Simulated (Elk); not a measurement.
# HgTe in Elk: single point with PBE

Aim: the single point of HgTe with PBE.

All numbers are computed with Elk 11.2.3 (patched build); they aren't measurements. Logs are shortened: lines on timing, memory, paths and dates and some standing lists are left out, and cuts for length are marked.

## Step 1: The cell of the first run

The cell holds a slab with vacuum, 6 atoms: a = 4.559 Å, b = 4.559 Å, c = 23.375 Å, α = 90.00°, β = 90.00°, γ = 120.00°.

## Step 2: Single point, PBE (the (1 1 1) slab of HgTe, cut from the database cell, not relaxed)

Contents of elk.in:

```
tasks
  0
  33
  43
  53

xctype
  20

rgkmax
  8.0

gmaxvr
  14.0

lmaxapw
  9

lmaxo
  8

nrmtscf
  1.5

nempty
  8

epspot
  1e-06

epsengy
  1e-05

maxscl
  120

stype
  3

swidth
  0.001837466

tforce
  .true.

plot3d
  0 0 0
  1 0 0
  0 1 0
  0 0 1
  17 17 84

tshift
  .false.

sppath
  './'

avec
  8.61472740017 0.00000000000 0.00000000000
  -4.30736370008 7.46057277522 0.00000000000
  0.00000000000 0.00000000000 44.17215667207

atoms
  2
  'Te.in'
  3
  0.0000000000 0.0000000000 0.3208570059   0.000 0.000 0.000
  0.3333333333 0.6666666667 0.4800952229   0.000 0.000 0.000
  0.6666666667 0.3333333333 0.6393334398   0.000 0.000 0.000
  'Hg.in'
  3
  0.3333333333 0.6666666667 0.3606665602   0.000 0.000 0.000
  0.6666666667 0.3333333333 0.5199047771   0.000 0.000 0.000
  0.0000000000 0.0000000000 0.6791429941   0.000 0.000 0.000

ngridk
  5 5 1
```

Contents of Te.in:

```
 'Te'                                       : spsymb
 'tellurium'                                : spname
  -52.0000                                  : spzn
   232600.5708                              : spmass
  0.277350E-06    2.3800    40.9670    600    : rminsp, rmt, rmaxsp, nrmt
  17                                        : nstsp
   1   0   1   2.00000  T                   : nsp, lsp, ksp, occsp, spcore
   2   0   1   2.00000  T
   2   1   1   2.00000  T
   2   1   2   4.00000  T
   3   0   1   2.00000  T
   3   1   1   2.00000  T
   3   1   2   4.00000  T
   3   2   2   4.00000  T
   3   2   3   6.00000  T
   4   0   1   2.00000  T
   4   1   1   2.00000  T
   4   1   2   4.00000  T
   4   2   2   4.00000  F
   4   2   3   6.00000  F
   5   0   1   2.00000  F
   5   1   1   2.00000  F
   5   1   2   2.00000  F
   1                                        : apword
    0.1500   0  F                           : apwe0, apwdm, apwve
   0                                        : nlx
   5                                        : nlorb
   0   2                                    : lorbl, lorbord
    0.1500   0  F                           : lorbe0, lorbdm, lorbve
    0.1500   1  F
   1   2                                    : lorbl, lorbord
    0.1500   0  F                           : lorbe0, lorbdm, lorbve
    0.1500   1  F
   2   2                                    : lorbl, lorbord
    0.1500   0  F                           : lorbe0, lorbdm, lorbve
    0.1500   1  F
   2   2                                    : lorbl, lorbord
    0.1500   0  F                           : lorbe0, lorbdm, lorbve
   -1.5022   0  T
   0   2                                    : lorbl, lorbord
    0.1500   0  F                           : lorbe0, lorbdm, lorbve
   -0.5594   0  T
```

Contents of Hg.in:

```
 'Hg'                                       : spsymb
 'mercury'                                  : spname
  -80.0000                                  : spzn
   365653.2015                              : spmass
  0.223607E-06    2.5600    36.5968    700    : rminsp, rmt, rmaxsp, nrmt
  22                                        : nstsp
   1   0   1   2.00000  T                   : nsp, lsp, ksp, occsp, spcore
   2   0   1   2.00000  T
   2   1   1   2.00000  T
   2   1   2   4.00000  T
   3   0   1   2.00000  T
   3   1   1   2.00000  T
   3   1   2   4.00000  T
   3   2   2   4.00000  T
   3   2   3   6.00000  T
   4   0   1   2.00000  T
   4   1   1   2.00000  T
   4   1   2   4.00000  T
   4   2   2   4.00000  T
   4   2   3   6.00000  T
   4   3   3   6.00000  T
   4   3   4   8.00000  T
   5   0   1   2.00000  T
   5   1   1   2.00000  F
   5   1   2   4.00000  F
   5   2   2   4.00000  F
   5   2   3   6.00000  F
   6   0   1   2.00000  F
   1                                        : apword
    0.1500   0  F                           : apwe0, apwdm, apwve
   0                                        : nlx
   5                                        : nlorb
   0   2                                    : lorbl, lorbord
    0.1500   0  F                           : lorbe0, lorbdm, lorbve
    0.1500   1  F
   1   2                                    : lorbl, lorbord
    0.1500   0  F                           : lorbe0, lorbdm, lorbve
    0.1500   1  F
   2   2                                    : lorbl, lorbord
    0.1500   0  F                           : lorbe0, lorbdm, lorbve
    0.1500   1  F
   1   2                                    : lorbl, lorbord
    0.1500   0  F                           : lorbe0, lorbdm, lorbve
   -2.2710   0  T
   2   2                                    : lorbl, lorbord
    0.1500   0  F                           : lorbe0, lorbdm, lorbve
   -0.3442   0  T
```

Potentials or basis: APW+lo.

Started as:

```bash
$ OMP_NUM_THREADS=8 elk
```

INFO.OUT:

```text
┌─────────────────────────┐
│ Elk code version 11.2.3 │
└─────────────────────────┘

All units are atomic (Hartree, Bohr, etc.)

┌─────────────────────────────────────────────────┐
│ Ground-state run starting from atomic densities │
└─────────────────────────────────────────────────┘

Lattice vectors :
   8.614727400       0.000000000       0.000000000
  -4.307363700       7.460572775       0.000000000
   0.000000000       0.000000000       44.17215667

Reciprocal lattice vectors :
  0.7293539326      0.4210926893      -0.000000000
   0.000000000      0.8421853786       0.000000000
   0.000000000      -0.000000000      0.1422431183

Unit cell volume      :    2838.979878
Brillouin zone volume :   0.8737300864E-01

Muffin-tin inner radius fraction :   0.1000000000E-01

Nuclei treated as point charges

Species : 1 (Te)
 parameters loaded from : Te.in
 name : tellurium
 nuclear charge    :   -52.00000000
 electronic charge :    52.00000000
 atomic mass :    232600.5708
 muffin-tin radius :    2.380000000
 number of radial points in muffin-tin :    897
 inner part over the whole radius :   0.9828310557E-02
 number on inner part of muffin-tin    :    644
 approximate nuclear radius :   0.8944870508E-04
 number of mesh points to nuclear radius :    339
 atomic positions (lattice), magnetic fields (Cartesian) :
  1 :   0.00000000  0.00000000  0.32085701    0.00000000  0.00000000  0.00000000
  2 :   0.33333333  0.66666667  0.48009522    0.00000000  0.00000000  0.00000000
  3 :   0.66666667  0.33333333  0.63933344    0.00000000  0.00000000  0.00000000

Species : 2 (Hg)
 parameters loaded from : Hg.in
 name : mercury
 nuclear charge    :   -80.00000000
 electronic charge :    80.00000000
 atomic mass :    365653.2015
 muffin-tin radius :    2.560000000
 number of radial points in muffin-tin :   1049
 inner part over the whole radius :   0.9953850989E-02
 number on inner part of muffin-tin    :    759
 approximate nuclear radius :   0.1038385165E-03
 number of mesh points to nuclear radius :    413
 atomic positions (lattice), magnetic fields (Cartesian) :
  1 :   0.33333333  0.66666667  0.36066656    0.00000000  0.00000000  0.00000000
  2 :   0.66666667  0.33333333  0.51990478    0.00000000  0.00000000  0.00000000
  3 :   0.00000000  0.00000000  0.67914299    0.00000000  0.00000000  0.00000000

Total number of atoms per unit cell :    6
Total muffin-tin volume :    380.2393744
 ratio of muffin-tin to unit cell volume :   0.1339352129

Spin treatment :
 spin-unpolarised

Number of Bravais lattice symmetries :   24
Number of crystal symmetries         :    6
Crystal has no inversion symmetry
Complex Hermitian eigensolver will be used

k-point grid :      5     5     1
k-point offset :    0.000000000       0.000000000       0.000000000
k-point set is reduced with full crystal symmetry group
Total number of k-points :        7

Muffin-tin radius times maximum |G+k| :    8.000000000
 using average radius
Maximum |G+k| for APW functions       :    3.238866397
Maximum (1/2)|G+k|²                   :    5.245127768
Maximum |G| for potential and density :    14.00000000
Constant for pseudocharge density :    9
 order of it for each species :   16  16
 order of it for pair densities of each species (exact exchange by exxq0 0: 18) :   12  14
Radial integration step length :    1

[... 74 lines left out ...]
 muffin-tins (core leakage)
  species : 1 (Te)
   atom 1                    :    49.45282936     (  0.1372923553E-02)
   atom 2                    :    49.36196199     (  0.1378730898E-02)
   atom 3                    :    49.28915798     (  0.1378588656E-02)
  species : 2 (Hg)
   atom 1                    :    78.25228077     (  0.2905797583E-03)
   atom 2                    :    78.21387178     (  0.2906000641E-03)
   atom 3                    :    78.11819991     (  0.2879116014E-03)
 total in muffin-tins        :    382.6883018
 total calculated charge     :    395.9947905
 total charge                :    396.0000000
 error                       :   0.5209516071E-02

┌─────────────────┐
│ Loop number : 2 │
└─────────────────┘

Energies :
 Fermi                       :    -0.71607701784969E-01
 sum of occupied eigenvalues :     -48839.498736496
 electron kinetic            :      89623.250708406
 core electron kinetic       :      88512.745841367
 Coulomb                     :     -167351.33647098
 Coulomb potential           :     -136322.70418435
 nuclear-nuclear             :      10691.534950986
 electron-nuclear            :     -219808.53290765
 Madelung                    :     -99189.984378808
 xc potential                :     -2140.0452605565
 exchange                    :     -1625.9986848292
 correlation                 :     -23.159732226629
 electron entropic           :    -0.85524599111327E-04
 total energy                :     -79377.244265155
[... 12 lines left out ...]
 interstitial                :    13.30519744
 muffin-tins (core leakage)
  species : 1 (Te)
   atom 1                    :    49.44425278     (  0.1373166206E-02)
   atom 2                    :    49.35843103     (  0.1378693179E-02)
   atom 3                    :    49.29048183     (  0.1378400889E-02)
  species : 2 (Hg)
   atom 1                    :    78.25458476     (  0.2901876552E-03)
   atom 2                    :    78.21998864     (  0.2901779904E-03)
   atom 3                    :    78.12706352     (  0.2875190753E-03)
 total in muffin-tins        :    382.6948026
 total calculated charge     :    395.9947916
 total charge                :    396.0000000
 error                       :   0.5208394990E-02

RMS change in Kohn-Sham potential (target) :   0.2311349663     (  0.1000000000E-05)
Absolute change in total energy (target)   :   0.5565051103E-01 (  0.1000000000E-04)

[... 17 loops left out; their totals and residuals stand in TOTENERGY.OUT and RMSDVS.OUT ...]

┌──────────────────┐
│ Loop number : 20 │
└──────────────────┘

Energies :
 Fermi                       :    -0.34066667023321E-02
 sum of occupied eigenvalues :     -48826.590502403
 electron kinetic            :      89633.069629725
 core electron kinetic       :      88511.394346859
 Coulomb                     :     -167359.53721260
 Coulomb potential           :     -136302.32474988
 nuclear-nuclear             :      10691.534950986
 electron-nuclear            :     -219844.94900928
 Madelung                    :     -99208.374837664
 xc potential                :     -2157.3353822479
 exchange                    :     -1626.5757817513
 correlation                 :     -23.166690634101
 electron entropic           :    -0.65877166717085E-03
 total energy                :     -79376.210714036
[... 12 lines left out ...]
 interstitial                :    12.94596830
 muffin-tins (core leakage)
  species : 1 (Te)
   atom 1                    :    49.25902451     (  0.1356502630E-02)
   atom 2                    :    49.29161608     (  0.1360644227E-02)
   atom 3                    :    49.28732576     (  0.1360559390E-02)
  species : 2 (Hg)
   atom 1                    :    78.41332995     (  0.2751842441E-03)
   atom 2                    :    78.42393747     (  0.2756017427E-03)
   atom 3                    :    78.37879793     (  0.2753124282E-03)
 total in muffin-tins        :    383.0540317
 total calculated charge     :    395.9948924
 total charge                :    396.0000000
 error                       :   0.5107564382E-02

RMS change in Kohn-Sham potential (target) :   0.8916221253E-07 (  0.1000000000E-05)
Absolute change in total energy (target)   :   0.1206106390E-05 (  0.1000000000E-04)

Convergence targets achieved

┌──────────────────┐
│ Loop number : 21 │
└──────────────────┘

Energies :
 Fermi                       :    -0.34066840540677E-02
 sum of occupied eigenvalues :     -48826.590508115
 electron kinetic            :      89633.069623842
 core electron kinetic       :      88511.394343446
 Coulomb                     :     -167359.53721146
 Coulomb potential           :     -136302.32475710
 nuclear-nuclear             :      10691.534950986
 electron-nuclear            :     -219844.94899978
 Madelung                    :     -99208.374832909
 xc potential                :     -2157.3353748527
 exchange                    :     -1626.5757817430
 correlation                 :     -23.166690636262
 electron entropic           :    -0.65877153077344E-03
 total energy                :     -79376.210718770
[... 12 lines left out ...]
 interstitial                :    12.94596824
 muffin-tins (core leakage)
  species : 1 (Te)
   atom 1                    :    49.25902459     (  0.1356502619E-02)
   atom 2                    :    49.29161613     (  0.1360644229E-02)
   atom 3                    :    49.28732567     (  0.1360559402E-02)
  species : 2 (Hg)
   atom 1                    :    78.41333002     (  0.2751842491E-03)
   atom 2                    :    78.42393741     (  0.2756017463E-03)
   atom 3                    :    78.37879794     (  0.2753124268E-03)
 total in muffin-tins        :    383.0540318
 total calculated charge     :    395.9948924
 total charge                :    396.0000000
 error                       :   0.5107564355E-02

┌──────────────────────────────┐
│ Self-consistent loop stopped │
└──────────────────────────────┘

Warning : core states of species 1 leak from the muffin-tin :   0.1360644229E-02

Warning : core states of species 2 leak from the muffin-tin :   0.2756017463E-03

Warning : the occupied levels lie far from the species files' linearisation energy :   0.3577220000

Wrote STATE.OUT

Warning : forces can be off the total's slope at a low rgkmax or by a GGA

Forces :
 species :    1 (Te)
  atom :    1
   Hellmann-Feynman          :     0.00000000    0.00000000   -0.75575730
   IBS                       :    -0.00000000   -0.00000000    0.75008750
   total force               :    -0.00000000    0.00000000   -0.00566980
   total magnitude           :     0.00566980
  atom :    2
   Hellmann-Feynman          :     0.00000000    0.00000000   -0.26753664
   IBS                       :    -0.00000000    0.00000000    0.27611307
   total force               :     0.00000000    0.00000000    0.00857643
   total magnitude           :     0.00857643
  atom :    3
   Hellmann-Feynman          :     0.00000000    0.00000000   -0.07430607
   IBS                       :    -0.00000000   -0.00000000    0.09237011
   total force               :     0.00000000    0.00000000    0.01806404
   total magnitude           :     0.01806404
 species :    2 (Hg)
  atom :    1
   Hellmann-Feynman          :     0.00000000    0.00000000   -0.53279670
   IBS                       :    -0.00000000    0.00000000    0.52296089
   total force               :    -0.00000000    0.00000000   -0.00983582
   total magnitude           :     0.00983582
  atom :    2
   Hellmann-Feynman          :     0.00000000    0.00000000   -0.57795413
   IBS                       :    -0.00000000    0.00000000    0.56964703
   total force               :     0.00000000    0.00000000   -0.00830710
   total magnitude           :     0.00830710
  atom :    3
   Hellmann-Feynman          :    -0.00000000    0.00000000   -1.78208654
   IBS                       :     0.00000000   -0.00000000    1.77925880
   total force               :     0.00000000    0.00000000   -0.00282774
   total magnitude           :     0.00282774
```

Wall time 3.3 min (8 threads of Arm Neoverse V1, shared host); peak memory 1.8 GiB.

Results:

| Property | Result |
| --- | --- |
| Free energy | -2159936.7286 eV |
| Largest force | 0.929 eV/Å |
| Band gap on the k mesh | none (metal or under the smearing width) |
| Work function | 4.47 eV |
| Density of states at the Fermi level | 2.12 states/eV per cell |

Forces in eV/Å, atoms in the order of the input:
```
Te   0.000  0.000 -0.292
Hg   0.000  0.000 -0.506
Te   0.000  0.000  0.441
Hg   0.000  0.000 -0.427
Te   0.000  0.000  0.929
Hg   0.000  0.000 -0.145
```

Levels at points of the mesh, in eV from the Fermi level:
| k point | band 47 | band 48 | band 49 | band 50 | band 51 | band 52 | band 53 | band 54 | band 55 | band 56 |
| --- | --- | --- | --- | --- | --- | --- | --- | --- | --- | --- |
| (0.00, 0.00, 0.00) | -1.38 | -0.74 | -0.74 | -0.04 | 0.15 | 0.15 | 0.39 | 1.01 | 2.00 | 3.96 |

Caveat: levels beside a vacuum are less certain in this program; with lmaxo under 10 this program's forces and energies of distorted or low-symmetry cells aren't converged; forces at this basis size can be off by some per cent; total energies stand somewhat high, since the linearisation energies lie far from the occupied levels; some core charge leaks from the spheres. The run has no spin-orbit coupling, so splittings on Hg, Te are missing.
